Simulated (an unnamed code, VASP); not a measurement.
## LiH: VASP beside the unnamed code

```
Li H
1.0
     0.00000    2.03250    2.03250
     2.03250    0.00000    2.03250
     2.03250    2.03250    0.00000
Li H
1 1
Direct
  0.09755 0.01625 0.03740
  0.50000 0.50000 0.50000
```

Change from the starting cell: one atom moved.

Alike in both runs: task single point; functional PBE; k mesh 10 × 10 × 10; occupations gaussian, width 0.02 eV; no spin polarisation.

|  | VASP | unnamed code |
| --- | --- | --- |
| version | VASP 6.6.1 | unnamed code |
| potentials or method | VASP PAW PBE potentials, release 64 (Li_sv, H) | scalar-relativistic, plane waves, PAW |
| plane-wave cutoff (eV) | 520 | 420 |
| valence electrons in the cell | 4 | 4 |

The unnamed code gave:

```
gap on the k mesh at the Fermi level (eV) : 3.24
least direct gap on the mesh (eV)         : 3.24
rms of the force components (eV/Å)        : 0.232
```

Question: Which values does VASP return?

Answer: gap on the k mesh at the Fermi level (eV): 3.24; least direct gap on the mesh (eV): 3.24; rms of the force components (eV/Å): 0.235.

Atom by atom the forces differ by 0.003 eV/Å (rms over components). With one functional, cell and mesh, what is left measures potentials, basis and numerics.

 A k mesh can miss the band edges.

Cost of the runs:

|  | VASP | unnamed code |
| --- | --- | --- |
| wall time | not given | 21 s |
| run on | 1 core | 1 thread |
| processor | Intel Xeon Platinum 8259CL (Skylake/Cascade Lake) | not recorded |
| launch command | `mpirun -np 1 vasp_std > vasp.out` | `dft run input.yaml --threads 1 --pin off --max-ram 1331MiB --backend cpu --events-out ev --progress --plain --runs-dir out` |

Each time is that of a single run on a host shared with other jobs, which can slow it. A time includes anything else that the run computed. The unnamed code was a development build. These times show the scale of the cost.
